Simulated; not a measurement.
**SrAg5**

```
Sr Ag
1.0
     5.67500    0.00000    0.00000
    -2.83750    4.91469    0.00000
     0.00000    0.00000    4.61900
Sr Ag
1 5
Direct
  0.00000 0.00000 0.00000
  0.33333 0.66667 0.00000
  0.66667 0.33333 0.00000
  0.50000 0.00000 0.50000
  0.50000 0.50000 0.50000
  0.00000 0.50000 0.50000
```

Atoms are numbered in the order listed.

The cell is COD entry 1509929, as deposited and not checked against the literature; nothing was relaxed.

Levels of theory: DFT, PBE, all-electron LAPW, scalar-relativistic; DFT, PBE, PAW with the program's default frozen-core files, scalar-relativistic.

For LAPW: a Γ-centred 6×6×6 k mesh, Fermi–Dirac smearing of 0.03 eV, basis error target 0.5 meV/atom, no spin polarisation. PAW takes a cutoff of 420 eV at this cell. The runs share mesh, smearing and spin set-up. Values come from LAPW unless marked.

```json
{"Pressure at this cell": "2.56 GPa", "Band gap": "none: with an odd electron count and no spin polarisation the bands can't all be full, a metal in this set-up (spin order or a larger cell could open a gap)", "Stress xx, yy, zz (compression positive)": "2.53, 2.53, 2.63 GPa", "Density of states at the Fermi level (0.2 eV bin)": "2.48 states/eV per cell", "Löwdin charges (with 0.83 e of the cell spilling out of the atomic basis, so their sizes and signs hang on that basis)": "Sr1 1.13, Ag2 -0.10, Ag4 -0.04 e", "Bader charges (from the PAW run)": "Sr1 +1.38, Ag2 -0.31, Ag4 -0.26 e", "Volume per atom": "144.9 bohr³"}
```

Run times: of two timed runs behind this (inputs of 6 atoms), the shorter took 24 s of wall time and the longer 1.7 min, on 2 threads (processor not recorded). The program was a development build.
